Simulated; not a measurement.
**MoS2 — experiment and calculation at the nuclei**

**The experiment to reproduce.**

“Density functional theory-based electric field gradient database”, 2020, arXiv:2005.09255 quotes: |V_zz| at Mo 7.09 × 10²¹ V/m²; |V_zz| at S 5.54 × 10²¹ V/m².

Cell of run 1: a computed structure from the Materials Project (it need not be an observed phase).

Space group P6_3/mmc (No. 194); a = 3.1854, c = 13.1784 Å, γ = 120.00°.

```csv
site,Wyckoff,site symmetry,x,y,z
Mo,2b,-6m2,0.0000,0.0000,0.2500
S,4f,3m.,0.3333,0.6667,0.3677
```

One atom of each set is listed.

All runs are DFT with the program (plane waves and PAW, scalar-relativistic unless spin–orbit coupling is named, Γ-centred meshes, Fermi–Dirac smearing) in this cell. Start moments of run 1 (μB): 2 on each Mo, none on the rest.

Run 1: PBE, parallel start moments, atoms as given; 420 eV, 11×11×3 k-points, smearing 0.02 eV.
Run 2: r2SCAN, parallel start moments, at the relaxed atoms; 500 eV, 11×11×3 k-points, smearing 0.02 eV.
Run 3: LDA, parallel start moments, at the relaxed atoms; 420 eV, 11×11×3 k-points, smearing 0.02 eV.

Relaxed positions (PBE, cell held):

Mo (0.0000, 0.0000, 0.2500)
S (0.3333, 0.6667, 0.3684)

The measured V_zz are derived from measured couplings with the nuclear moments that the source uses.

Task: How well do the runs reproduce the measured values?

Result: 

```
    quantity       unit  measured  run 1  run 2  run 3
|V_zz| at Mo  10²¹ V/m²      7.09   7.87   7.73   7.75
 |V_zz| at S  10²¹ V/m²      5.54   5.74   5.63   5.62
```

The runs' values of the |V_zz| at Mo lie within 2 % of one another and miss by +9 % to +11 %, so the changes tried here don't explain the miss. The runs' values of the |V_zz| at S lie within 2 % of one another and miss by +1 % to +4 %.

The cell is a computed one and can differ from the measured cell by some per cent in volume. The runs hold the atoms at rest, while the measurements include thermal motion.

Without spin–orbit coupling (the program notes it for Mo) the gradients can shift by some per cent, and by up to a factor of two, as the program warns. Without spin–orbit coupling (the program notes it for Mo) the gradients can shift by some per cent, and by up to a factor of two, as the program warns. In run 2 the program didn't check the stability of the electronic state in full, so a lower one may lie near. In runs 1, 2, 3 the start moments die out. In run 3 the atoms aren't at the calculated equilibrium (largest force 0.49 eV/Å). The cell isn't the equilibrium one in run 3 (calculated pressure -6 GPa), and the entry's cell may itself be off.

Time and hardware: 3 timed runs behind this (inputs of 6 atoms) took 3.7 to 12 s of wall time each, on 4 threads of Intel Xeon 6975P-C (Granite Rapids). Launch command: `dft run input.yaml --threads 4 --pin off --max-ram 8192MiB --backend cpu --events-out ev --progress --plain --runs-dir out`. The hosts were shared with other jobs. The program was a development build.
